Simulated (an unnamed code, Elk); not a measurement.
Bands of LuTe

```yaml
crystal:
  lattice:
    - [0.00000, 3.00691, 3.00691]
    - [3.00691, 0.00000, 3.00691]
    - [3.00691, 3.00691, 0.00000]
  atoms:
    - { symbol: Lu, position: [0.00000, 0.00000, 0.00000] }
    - { symbol: Te, position: [0.50000, 0.50000, 0.50000] }
```

Atoms are numbered in the order listed.

Structure from Materials Project entry mp-1254 (possibly hypothetical), not relaxed further.

No spin–orbit coupling, which matters for the heavy atoms here.

The calculation used Elk 11.2.3 with local patches, DFT, PBE, all-electron APW+lo, Dirac cores, scalar-relativistic bands.

Settings: a Γ-centred 10×10×10 k mesh, Fermi–Dirac smearing of 0.0544 eV, R·Kmax = 8 on the mean sphere radius, lmax = 10, no spin polarisation; the unnamed code's LAPW agrees with Elk's plain run of this crystal in finding no gap (where the two part, Elk's levels and gaps are left out).

Points in fractions of the reciprocal vectors of this cell: Γ (0, 0, 0), X (0.5, 0, 0.5), U (0.625, 0.25, 0.625), K (0.375, 0.375, 0.75), L (0.5, 0.5, 0.5), W (0.5, 0.25, 0.75). The path joins them by straight lines in the order Γ–X–U–K–Γ–L–W–X; legs that retrace an earlier one aren't tabulated. Energies are in eV from the Fermi level.

(1) Metal or insulator at this level of theory?

(2) Tabulate bands 18 to 24, counted from the lowest band of the run, along the path.

Results:

(1) No gap opens: metallic or semimetallic.

(2) 
```json
{"k (1/Å)": "0.00", "point": "Γ", "band 18": "-2.26", "band 19": "-2.26", "band 20": "-2.26", "band 21": "-0.24", "band 22": "-0.24", "band 23": "-0.24", "band 24": "0.46"}
{"k (1/Å)": "0.15", "point": "", "band 18": "-2.97", "band 19": "-2.45", "band 20": "-2.45", "band 21": "-0.38", "band 22": "0.08", "band 23": "0.08", "band 24": "0.50"}
{"k (1/Å)": "0.30", "point": "", "band 18": "-4.08", "band 19": "-2.81", "band 20": "-2.81", "band 21": "-0.71", "band 22": "0.62", "band 23": "0.81", "band 24": "0.81"}
{"k (1/Å)": "0.45", "point": "", "band 18": "-4.99", "band 19": "-3.14", "band 20": "-3.14", "band 21": "-1.12", "band 22": "0.81", "band 23": "1.10", "band 24": "1.66"}
{"k (1/Å)": "0.60", "point": "", "band 18": "-5.56", "band 19": "-3.37", "band 20": "-3.37", "band 21": "-1.49", "band 22": "1.03", "band 23": "1.23", "band 24": "2.40"}
{"k (1/Å)": "0.75", "point": "", "band 18": "-5.78", "band 19": "-3.51", "band 20": "-3.51", "band 21": "-1.78", "band 22": "0.94", "band 23": "1.25", "band 24": "2.81"}
{"k (1/Å)": "0.90", "point": "", "band 18": "-5.74", "band 19": "-3.58", "band 20": "-3.58", "band 21": "-1.97", "band 22": "0.33", "band 23": "1.42", "band 24": "2.93"}
{"k (1/Å)": "1.04", "point": "X", "band 18": "-5.67", "band 19": "-3.60", "band 20": "-3.60", "band 21": "-2.03", "band 22": "0.04", "band 23": "1.48", "band 24": "2.93"}
{"k (1/Å)": "1.17", "point": "", "band 18": "-5.64", "band 19": "-4.00", "band 20": "-3.67", "band 21": "-1.75", "band 22": "0.31", "band 23": "1.64", "band 24": "2.87"}
{"k (1/Å)": "1.29", "point": "", "band 18": "-5.55", "band 19": "-4.73", "band 20": "-3.83", "band 21": "-1.25", "band 22": "0.95", "band 23": "2.10", "band 24": "2.66"}
{"k (1/Å)": "1.41", "point": "U", "band 18": "-5.42", "band 19": "-5.40", "band 20": "-4.02", "band 21": "-0.68", "band 22": "1.58", "band 23": "2.35", "band 24": "2.65"}
{"k (1/Å)": "1.54", "point": "", "band 18": "-5.63", "band 19": "-5.24", "band 20": "-4.20", "band 21": "-0.29", "band 22": "1.53", "band 23": "2.00", "band 24": "2.75"}
{"k (1/Å)": "1.67", "point": "", "band 18": "-5.75", "band 19": "-5.04", "band 20": "-4.47", "band 21": "0.31", "band 22": "1.13", "band 23": "1.72", "band 24": "2.86"}
{"k (1/Å)": "1.80", "point": "", "band 18": "-5.75", "band 19": "-5.04", "band 20": "-4.47", "band 21": "0.31", "band 22": "1.13", "band 23": "1.72", "band 24": "2.86"}
{"k (1/Å)": "1.93", "point": "", "band 18": "-5.63", "band 19": "-5.24", "band 20": "-4.20", "band 21": "-0.29", "band 22": "1.53", "band 23": "2.00", "band 24": "2.75"}
{"k (1/Å)": "2.05", "point": "K", "band 18": "-5.42", "band 19": "-5.40", "band 20": "-4.02", "band 21": "-0.68", "band 22": "1.58", "band 23": "2.35", "band 24": "2.65"}
{"k (1/Å)": "2.19", "point": "", "band 18": "-5.96", "band 19": "-5.15", "band 20": "-4.19", "band 21": "0.11", "band 22": "1.87", "band 23": "1.92", "band 24": "2.35"}
{"k (1/Å)": "2.33", "point": "", "band 18": "-6.14", "band 19": "-4.82", "band 20": "-4.25", "band 21": "0.97", "band 22": "1.44", "band 23": "1.86", "band 24": "1.94"}
{"k (1/Å)": "2.47", "point": "", "band 18": "-5.98", "band 19": "-4.41", "band 20": "-4.17", "band 21": "0.98", "band 22": "1.32", "band 23": "1.47", "band 24": "2.08"}
{"k (1/Å)": "2.61", "point": "", "band 18": "-5.51", "band 19": "-3.93", "band 20": "-3.93", "band 21": "0.56", "band 22": "1.00", "band 23": "1.13", "band 24": "1.62"}
{"k (1/Å)": "2.75", "point": "", "band 18": "-4.77", "band 19": "-3.54", "band 20": "-3.40", "band 21": "0.22", "band 22": "0.56", "band 23": "0.87", "band 24": "0.94"}
{"k (1/Å)": "2.89", "point": "", "band 18": "-3.82", "band 19": "-3.04", "band 20": "-2.88", "band 21": "-0.03", "band 22": "0.18", "band 23": "0.36", "band 24": "0.70"}
{"k (1/Å)": "3.02", "point": "", "band 18": "-2.82", "band 19": "-2.52", "band 20": "-2.44", "band 21": "-0.19", "band 22": "-0.12", "band 23": "-0.03", "band 24": "0.55"}
{"k (1/Å)": "3.16", "point": "Γ", "band 18": "-2.26", "band 19": "-2.26", "band 20": "-2.26", "band 21": "-0.24", "band 22": "-0.24", "band 23": "-0.24", "band 24": "0.46"}
{"k (1/Å)": "3.31", "point": "", "band 18": "-2.89", "band 19": "-2.53", "band 20": "-2.53", "band 21": "-0.11", "band 22": "-0.11", "band 23": "-0.11", "band 24": "0.81"}
{"k (1/Å)": "3.46", "point": "", "band 18": "-4.02", "band 19": "-3.07", "band 20": "-3.07", "band 21": "-0.02", "band 22": "0.19", "band 23": "0.19", "band 24": "1.66"}
{"k (1/Å)": "3.61", "point": "", "band 18": "-5.12", "band 19": "-3.59", "band 20": "-3.59", "band 21": "0.13", "band 22": "0.63", "band 23": "0.63", "band 24": "2.73"}
{"k (1/Å)": "3.77", "point": "", "band 18": "-5.98", "band 19": "-3.99", "band 20": "-3.99", "band 21": "0.43", "band 22": "1.18", "band 23": "1.18", "band 24": "3.52"}
{"k (1/Å)": "3.92", "point": "", "band 18": "-6.31", "band 19": "-4.25", "band 20": "-4.25", "band 21": "0.91", "band 22": "1.75", "band 23": "1.75", "band 24": "2.58"}
{"k (1/Å)": "4.07", "point": "L", "band 18": "-6.34", "band 19": "-4.34", "band 20": "-4.34", "band 21": "1.42", "band 22": "1.88", "band 23": "2.04", "band 24": "2.04"}
{"k (1/Å)": "4.19", "point": "", "band 18": "-6.34", "band 19": "-4.40", "band 20": "-4.33", "band 21": "1.33", "band 22": "1.70", "band 23": "2.06", "band 24": "2.27"}
{"k (1/Å)": "4.31", "point": "", "band 18": "-6.34", "band 19": "-4.56", "band 20": "-4.30", "band 21": "1.19", "band 22": "1.26", "band 23": "2.14", "band 24": "2.76"}
{"k (1/Å)": "4.44", "point": "", "band 18": "-6.29", "band 19": "-4.75", "band 20": "-4.31", "band 21": "0.81", "band 22": "1.07", "band 23": "2.21", "band 24": "3.17"}
{"k (1/Å)": "4.56", "point": "", "band 18": "-5.98", "band 19": "-4.93", "band 20": "-4.41", "band 21": "0.54", "band 22": "0.98", "band 23": "1.97", "band 24": "2.88"}
{"k (1/Å)": "4.68", "point": "", "band 18": "-5.53", "band 19": "-5.04", "band 20": "-4.67", "band 21": "0.55", "band 22": "0.93", "band 23": "1.39", "band 24": "2.91"}
{"k (1/Å)": "4.81", "point": "W", "band 18": "-5.08", "band 19": "-5.08", "band 20": "-5.04", "band 21": "0.81", "band 22": "0.91", "band 23": "0.91", "band 24": "2.94"}
{"k (1/Å)": "4.94", "point": "", "band 18": "-5.35", "band 19": "-4.88", "band 20": "-4.73", "band 21": "-0.03", "band 22": "0.77", "band 23": "1.77", "band 24": "2.90"}
{"k (1/Å)": "5.07", "point": "", "band 18": "-5.53", "band 19": "-4.43", "band 20": "-4.31", "band 21": "-0.92", "band 22": "0.63", "band 23": "2.34", "band 24": "2.44"}
{"k (1/Å)": "5.20", "point": "", "band 18": "-5.64", "band 19": "-3.89", "band 20": "-3.86", "band 21": "-1.68", "band 22": "0.30", "band 23": "1.68", "band 24": "2.82"}
{"k (1/Å)": "5.33", "point": "X", "band 18": "-5.67", "band 19": "-3.60", "band 20": "-3.60", "band 21": "-2.03", "band 22": "0.04", "band 23": "1.48", "band 24": "2.93"}
```

Wall-clock times with 2 atoms in the input: unnamed code, 28 s on one thread of Arm Neoverse V2. Time covers all that its run computed. Some hosts were shared with other jobs. The unnamed code was a development build.
